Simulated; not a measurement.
# Au (P6_3/mmc): notebook

The runs below take Au through single point, equation of state, with LDA.

Everything below comes from runs of the program. Logs are shortened: lines on timing, memory, paths and dates and some standing lists are left out, and cuts for length are marked.

### 1 The structure

It takes space group P6_3/mmc (No. 194, hexagonal). Conventional cell: a = 2.900 Å, b = 2.900 Å, c = 4.880 Å, α = 90.00°, β = 90.00°, γ = 120.00°. Around Au (site symmetry -6m2) lie 12 Au at 2.90 to 2.96 Å.

This isn't the form of Au at room conditions, which is fcc.

### 2 Single point, LDA, 16.70 Å³/atom (volume scaled by 0.94)

input.yaml

```yaml
crystal:
  lattice:
    - [2.8407997153, 0.0, 0.0]
    - [-1.4203998576, 2.4602047205, 0.0]
    - [0.0, 0.0, 4.7803802105]
  atoms:
    - { symbol: Au, position: [0.6666666667, 0.3333333333, 0.25] }
    - { symbol: Au, position: [0.3333333333, 0.6666666667, 0.75] }
kpoints:
  mp_grid: { grid: [11, 11, 6] }
scf:
  occupations: { method: fermi_dirac, width: 0.05 }
hamiltonian:
  xc: lda
  pseudopotentials: { kind: all_electron, lapw: { basis_error: 0.001 } }
output:
  forces: true
  stress: true
  eigenvalues: true
```

Potentials or basis: all-electron LAPW, scalar-relativistic.

Run with:

```console
$ dft run input.yaml --threads 1 --pin off --max-ram 3072MiB --backend cpu --events-out ev --progress --plain --runs-dir out
```

The log of the run:

```text
Warning: RAYON_NUM_THREADS=1 ignored (pool sized by the plan → 1); use --threads N
LAPW: plane waves up to 8.210 Å⁻¹, error target 1.0e-3 eV per atom; small_component_spin mean_spin; Au in spheres of 1.420 Å, 43 of its electrons in bands, Dirac shells [] (how accurate: hamiltonian.pseudopotentials.lapw.basis_error, Limitations)
Engine: dft, aarch64-unknown-linux-gnu
Pseudopotentials: kind: all_electron
Pseudopotential: Au, LAPW, valence charge 43, lapw/all_electron/scalar/gaussian/Au, Koelling and Harmon's equation, gaussian nucleus
Functional definition: SPW92
  exchange = slater_x
  correlation = pw_c
Crystal: 2 atoms, lattice volume = 33.410 Å³
Basis set: ecut = 256.80733061787436 eV, 313 PW (Γ), exchange–correlation at level 2
Bands: 52, of which v1, the nominal top of the filled ones, is band 43 counted from 1 (42 counted from 0)
Symmetry: 24 space group operations
Space group: P63/mmc (ITA 194), of the structure as read, at distance tolerance 3.2e-5 Å
k-points: 64 of 726
Non-local potential: Au, projectors of the file, none
Initial density: superposition of atomic densities (chi_scale 0.1, normalization cell)
Initial wavefunctions: plane waves of lowest kinetic energy (no species holds an atomic orbital)
Functional: x = slater, c = lda
iter 1 solved again at ethr=1.51e-4 eV; its pass at ethr=1.00e-1 eV (dr2=1.30e-1 eV) is discarded
SCF iter   1: F=—  HF=-1033882.019306 eV  |F-HF|=—  |Δ(HF+E_count)|=         —  Δρ=2.61e-2  dr2=1.30e-1  ethr=1.51e-4  ⟨swp⟩=3.0  Hψ=20653  notcnv=0
preconditioner: auto → LDOS  [insulator: Δε(μ)=0.170 eV  Ē_g=15.755 eV  σ=0.050 eV  W_gap=0.69  n_scr=22 (ndim 8)  ℏωp=30.1 eV  f_vac=0.036  D(μ)=0.62/eV (n_scr^D=2)  ε∞_Penn≈4.7  β→1.0]
SCF iter   2: F=—  HF=-1033882.266722 eV  |F-HF|=—  |Δ(HF+E_count)|=   2.47e-1  Δρ=1.10e-2  dr2=2.43e-2  ethr=1.51e-4  ⟨swp⟩=3.0  Hψ=10732  notcnv=0
iter 3 solved again at ethr=6.36e-7 eV; its pass at ethr=2.82e-5 eV (dr2=5.47e-4 eV) is discarded
SCF iter   3: F=—  HF=-1033881.392385 eV  |F-HF|=—  |Δ(HF+E_count)|=   8.74e-1  Δρ=1.86e-3  dr2=5.47e-4  ethr=6.36e-7  ⟨swp⟩=2.0  Hψ=17620  notcnv=0
SCF iter   4: F=—  HF=-1033881.388312 eV  |F-HF|=—  |Δ(HF+E_count)|=   4.07e-3  Δρ=1.27e-3  dr2=2.93e-4  ethr=6.36e-7  ⟨swp⟩=2.9  Hψ=9735  notcnv=0
SCF iter   5: F=—  HF=-1033881.388113 eV  |F-HF|=—  |Δ(HF+E_count)|=   1.99e-4  Δρ=3.48e-4  dr2=2.26e-5  ethr=3.41e-7  ⟨swp⟩=2.0  Hψ=9611  notcnv=0
SCF iter   6: F=—  HF=-1033881.388117 eV  |F-HF|=—  |Δ(HF+E_count)|=   4.44e-6  Δρ=2.65e-5  dr2=1.37e-7  ethr=2.63e-8  ⟨swp⟩=2.0  Hψ=9611  notcnv=0
SCF iter   7: F=-1033881.388117 eV  HF=-1033881.388117 eV  |F-HF|=9.31e-10  |Δ(HF+E_count)|=   8.74e-8  Δρ=2.20e-6  dr2=9.95e-10  ethr=1.59e-10  ⟨swp⟩=2.6  Hψ=9661  notcnv=0
SCF 1 converged in 7 iterations: F = -1033881.388117 eV  dr2 = 9.95e-10
SCF converged after 7 iterations
Free energy (F): -1033881.388117 eV
Harris-Foulkes:  -1033881.388117 eV  (|F-HF|=9.31e-10)
Internal energy: -1033881.379619 eV  (E = F + TS)
E sigma→0 (E₀):  -1033881.383868 eV
Entropy (-TS):   -0.008498 eV (-4.249 meV/atom)
Fermi energy:    25.400639 eV
--- Per-component energies (eV) ---
  E_band       = -7666.906595
  E_kinetic    = 1178063.464944
  E_xc         = -19257.171305
  E_electrostatic = -2192687.673257  (all electrons and nuclei)
  E_smearing   = -0.008498  (= −TS)
  E_closure    = 0.000000  (closes the sum)
  E_atoms      = -1033872.446372  (free atoms, spherical and without spin; not in F)
  Σ components = -1033881.388117   (vs F -1033881.388117, Δ=0.00e0)
  Basis errors (estimates in eV, not in F): energy 2.1e-4 per atom: plane waves 2.0e-4 (1.0e-4 summed), levels above the bands 4.2e-172, relativity 8.2e-9, radial functions 1.2e-5, core shells 2.3e-8; eigenvalues (radial functions only) 6.5e-6; not estimated: angular momenta, meshes, grids; target (lapw.basis_error) 1.0e-3; muffin-tin radii Au 1.420 Å
--- Forces (eV/Å), atoms counted from 1 ---
  atom   1  Au    -0.00000000     0.00000000     0.00000000
  atom   2  Au    -0.00000000    -0.00000000     0.00000000
  max |Σ_I F_I| component: 4.63e-18 eV/Å
--- Stress (GPa, compression-positive) ---
       -0.903726       0.000000       0.000000
        0.000000      -0.903726       0.000000
        0.000000       0.000000      -2.050136
  P = ⅓ Tr σ = -1.2859 GPa (-12.859 kbar)
--- Band table (eV; the first three rows and the last of 64) ---
  k-point 0: bands = ["-297.0494", "-297.0494", "-297.0432", "-297.0432", "-297.0432", "-297.0432", "-297.0369", "-297.0369", "-297.0369", "-297.0369", "-80.1995", "-80.1884", "-53.2820", "-53.2816", "-53.2801", "-53.2801", "-53.2789", "-53.2788", "-53.2774", "-53.2774", "-53.2768", "-53.2768", "-53.2705", "-53.2705", "-53.2705", "-53.2705", "-31.6317", "-31.4389", "-31.4389", "-31.4160", "-31.4089", "-31.4089", "15.2915", "17.8171", "20.4530", "20.7694", "20.7694", "21.0944", "21.0944", "21.8367", "21.8367", "23.2620", "23.2620", "24.1246", "28.1549", "39.9977", "41.0677", "42.1801", "44.0815", "44.0815", "46.6996", "46.6996"]
  k-point 1: bands = ["-297.0494", "-297.0494", "-297.0432", "-297.0432", "-297.0432", "-297.0432", "-297.0369", "-297.0369", "-297.0369", "-297.0369", "-80.1988", "-80.1891", "-53.2820", "-53.2816", "-53.2801", "-53.2801", "-53.2789", "-53.2788", "-53.2773", "-53.2773", "-53.2768", "-53.2768", "-53.2705", "-53.2705", "-53.2705", "-53.2705", "-31.6174", "-31.4369", "-31.4369", "-31.4306", "-31.4109", "-31.4109", "15.5240", "17.7975", "20.3984", "20.7219", "20.7219", "21.0259", "21.0259", "22.0074", "22.0074", "22.9054", "23.2238", "23.2238", "29.8255", "39.4939", "41.4277", "41.6880", "43.7652", "43.7652", "46.6765", "46.6765"]
  k-point 2: bands = ["-297.0494", "-297.0494", "-297.0432", "-297.0432", "-297.0432", "-297.0432", "-297.0369", "-297.0369", "-297.0369", "-297.0369", "-80.1967", "-80.1912", "-53.2819", "-53.2817", "-53.2801", "-53.2801", "-53.2789", "-53.2789", "-53.2772", "-53.2772", "-53.2769", "-53.2769", "-53.2705", "-53.2705", "-53.2705", "-53.2705", "-31.5783", "-31.4705", "-31.4314", "-31.4314", "-31.4164", "-31.4164", "16.1709", "17.6189", "20.3075", "20.6795", "20.6795", "20.8720", "20.8720", "21.2845", "22.3846", "22.3846", "23.0751", "23.0751", "32.8684", "38.5803", "40.7390", "40.8265", "43.6088", "43.6088", "45.2223", "45.2223"]
  k-point 63: bands = ["-297.0494", "-297.0494", "-297.0432", "-297.0432", "-297.0432", "-297.0432", "-297.0369", "-297.0369", "-297.0369", "-297.0369", "-80.1825", "-80.1825", "-53.2815", "-53.2815", "-53.2801", "-53.2801", "-53.2794", "-53.2794", "-53.2775", "-53.2775", "-53.2774", "-53.2774", "-53.2704", "-53.2704", "-53.2703", "-53.2703", "-31.6084", "-31.6084", "-31.5561", "-31.5561", "-31.4640", "-31.4640", "19.2137", "19.2137", "19.9936", "19.9936", "20.7199", "20.7199", "21.7543", "21.7543", "23.3397", "23.3397", "29.2359", "29.2359", "30.0051", "30.0051", "32.9029", "32.9029", "40.9827", "40.9827", "43.8594", "43.8594"]
```

Run time: 28 s. Hardware: 1 thread of Arm Neoverse V2, shared host; peak memory 0.43 GiB.

Results:

- Free energy: -1033881.3881 eV
- Pressure: -1.3 GPa
- Band gap on the k mesh: none (metal or under the smearing width)

### 3 Single point, LDA, 17.06 Å³/atom (volume scaled by 0.96)

Edit input.yaml of step 2 so:

```diff
@@ -2,5 +2,5 @@
   lattice:
-    - [2.8407997153, 0.0, 0.0]
-    - [-1.4203998576, 2.4602047205, 0.0]
-    - [0.0, 0.0, 4.7803802105]
+    - [2.8608060062, 0.0, 0.0]
+    - [-1.4304030031, 2.4775306767, 0.0]
+    - [0.0, 0.0, 4.8140459691]
   atoms:
```

Potentials or basis: all-electron LAPW, scalar-relativistic.

Run with:

```console
$ dft run input.yaml --threads 1 --pin off --max-ram 3072MiB --backend cpu --events-out ev --progress --plain --runs-dir out
```

It took 28 s on 1 thread of Arm Neoverse V2, shared host; peak memory 0.43 GiB.

The run converged. Its results:

```
Free energy            : -1033881.3742 eV
Pressure               : -4.9 GPa
Band gap on the k mesh : none (metal or under the smearing width)
```

### 4 Single point, LDA, 17.42 Å³/atom (volume scaled by 0.98)

Edit input.yaml of step 3 so:

```diff
@@ -2,5 +2,5 @@
   lattice:
-    - [2.8608060062, 0.0, 0.0]
-    - [-1.4304030031, 2.4775306767, 0.0]
-    - [0.0, 0.0, 4.8140459691]
+    - [2.8805363263, 0.0, 0.0]
+    - [-1.4402681631, 2.4946176351, 0.0]
+    - [0.0, 0.0, 4.8472473353]
   atoms:
```

Run with:

```console
$ dft run input.yaml --threads 1 --pin off --max-ram 3072MiB --backend cpu --events-out ev --progress --plain --runs-dir out
```

Wall time 28 s (1 thread of Arm Neoverse V2, shared host); peak memory 0.43 GiB.

Results (log left out):

| Quantity | Value |
| --- | --- |
| Free energy | -1033881.3452 eV |
| Pressure | -8.1 GPa |
| Band gap on the k mesh | none (metal or under the smearing width) |

### 5 Single point, LDA, 17.77 Å³/atom

Edit input.yaml of step 4 so:

```diff
@@ -2,5 +2,5 @@
   lattice:
-    - [2.8805363263, 0.0, 0.0]
-    - [-1.4402681631, 2.4946176351, 0.0]
-    - [0.0, 0.0, 4.8472473353]
+    - [2.9, 0.0, 0.0]
+    - [-1.45, 2.511473671, 0.0]
+    - [0.0, 0.0, 4.88]
   atoms:
```

Run with:

```console
$ dft run input.yaml --threads 1 --pin off --max-ram 3072MiB --backend cpu --events-out ev --progress --plain --runs-dir out
```

Run time: 28 s. Hardware: 1 thread of Arm Neoverse V2, shared host; peak memory 0.43 GiB.

It converged, with:

| Property | Result |
| --- | --- |
| Free energy | -1033881.3033 eV |
| Pressure | -10.8 GPa |
| Band gap on the k mesh | none (metal or under the smearing width) |

### 6 Single point, LDA, 18.13 Å³/atom (volume scaled by 1.02)

Edit input.yaml of step 5 so:

```diff
@@ -2,5 +2,5 @@
   lattice:
-    - [2.9, 0.0, 0.0]
-    - [-1.45, 2.511473671, 0.0]
-    - [0.0, 0.0, 4.88]
+    - [2.9192058577, 0.0, 0.0]
+    - [-1.4596029289, 2.5281064317, 0.0]
+    - [0.0, 0.0, 4.9123188227]
   atoms:
```

Potentials or basis: all-electron LAPW, scalar-relativistic.

Run with:

```console
$ dft run input.yaml --threads 1 --pin off --max-ram 3072MiB --backend cpu --events-out ev --progress --plain --runs-dir out
```

It took 27 s on 1 thread of Arm Neoverse V2, shared host; peak memory 0.43 GiB.

It converged, with:

- Free energy: -1033881.2500 eV
- Pressure: -13.2 GPa
- Band gap on the k mesh: none (metal or under the smearing width)

### 7 Single point, LDA, 18.48 Å³/atom (volume scaled by 1.04)

Edit input.yaml of step 6 so:

```diff
@@ -2,5 +2,5 @@
   lattice:
-    - [2.9192058577, 0.0, 0.0]
-    - [-1.4596029289, 2.5281064317, 0.0]
-    - [0.0, 0.0, 4.9123188227]
+    - [2.9381622711, 0.0, 0.0]
+    - [-1.4690811355, 2.5445231672, 0.0]
+    - [0.0, 0.0, 4.9442178906]
   atoms:
```

Run with:

```console
$ dft run input.yaml --threads 1 --pin off --max-ram 3072MiB --backend cpu --events-out ev --progress --plain --runs-dir out
```

Run time: 29 s. Hardware: 1 thread of Arm Neoverse V2, shared host; peak memory 0.43 GiB.

Results (log left out):

| Item | Value |
| --- | --- |
| Free energy | -1033881.1870 eV |
| Pressure | -15.2 GPa |
| Band gap on the k mesh | none (metal or under the smearing width) |

### 8 Single point, LDA, 18.84 Å³/atom (volume scaled by 1.06)

Edit input.yaml of step 7 so:

```diff
@@ -2,5 +2,5 @@
   lattice:
-    - [2.9381622711, 0.0, 0.0]
-    - [-1.4690811355, 2.5445231672, 0.0]
-    - [0.0, 0.0, 4.9442178906]
+    - [2.956877185, 0.0, 0.0]
+    - [-1.4784385925, 2.5607307581, 0.0]
+    - [0.0, 0.0, 4.9757105734]
   atoms:
```

Run with:

```console
$ dft run input.yaml --threads 1 --pin off --max-ram 3072MiB --backend cpu --events-out ev --progress --plain --runs-dir out
```

Run time: 27 s. Hardware: 1 thread of Arm Neoverse V2, shared host; peak memory 0.43 GiB.

The run converged. Its results:

```yaml
Free_energy: -1033881.1157 eV
Pressure: -16.9 GPa
Band_gap_on_the_k_mesh: none (metal or under the smearing width)
```

### 9 Equation of state, LDA

Potentials or basis: all-electron LAPW, scalar-relativistic.

No new run: the results of the series are fitted here.

What came out:

- Equilibrium volume: 16.59 Å³/atom (rough: see the caveat)
- Bulk modulus at fixed shape and positions: 190 GPa (rough)

Energy against volume, from the lowest point:
```
volume (Å³/atom)  energy (meV/atom)
          16.705               0.00
          17.060               6.97
          17.416              21.45
          17.771              42.43
          18.127              69.05
          18.482             100.55
          18.837             136.21
```

Caveat: the minimum lies near or beyond the end of the volumes run; the cell was scaled at fixed shape and fractional positions, which overstates the stiffness of a crystal with free parameters, most of all of layers and chains.
